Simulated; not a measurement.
**Mo₃S₄: field gradients at two levels of theory**

Cell: an entry of the Crystallography Open Database (COD), ions relaxed with PBE at fixed cell.

Space group R-3:H (No. 148); a = 9.2000, c = 10.8800 Å, γ = 120.00°.

```csv
site,Wyckoff,site symmetry,x,y,z
Mo,18f,1,0.8225,0.8385,0.3894
S7,6c,3.,0.0000,0.0000,0.2194
S9,18f,1,0.9690,0.6825,0.4182
```

One atom of each set is listed; the run and its k-mesh use a cell of 14 atoms with edges of 6.43, 6.43, 6.43 Å.

First run. Level of theory: DFT, PBE, plane waves and PAW, scalar-relativistic, 420 eV cutoff, Γ-centred 6×6×6 k-points, Fermi–Dirac smearing 0.05 eV.

```
site  V_zz (10²¹ V/m²)     η
  Mo              2.38  0.61
  S7             -1.19  0.00
  S9             -4.26  0.88
```

Second run. The same atoms and settings, except that the functional is r2SCAN and the cutoff is 500 eV.

Problem. Given the first result, estimate the second.

Solution. 

```json
{"site": "Mo", "V_zz": "2.29", "η": "0.66", "change of V_zz": "-0.09"}
{"site": "S7", "V_zz": "-1.19", "η": "0.00", "change of V_zz": "0.00"}
{"site": "S9", "V_zz": "-4.49", "η": "0.91", "change of V_zz": "-0.23"}
```

The largest change of V_zz is on S9, from -4.26 to -4.49. In per cent, |V_zz| changes by -4 on Mo, +5 on S (all sites that start above 2).

The run finds no gap above 0.1 eV (a metal, or nearly one), so the gradients can move by 10 % or more with the k-mesh. Without spin–orbit coupling (the program notes it for Mo) the gradients can shift by some per cent, and by up to a factor of two, as the program warns.
For the second run: The largest force is 0.3 eV/Å, so the atoms aren't at the calculated equilibrium and relaxing them would move these values.

Time and hardware: of two timed runs behind this (inputs of 14 atoms), the shorter took 46 s of wall time and the longer 55 s, on 4 threads of Intel Xeon Platinum 8259CL (Skylake/Cascade Lake). Launch command: `dft run input.yaml --threads 4 --pin off --max-ram 8192MiB --backend cpu --events-out ev --progress --plain --runs-dir out`. The hosts were shared, so the times are rough. The program was a development build.
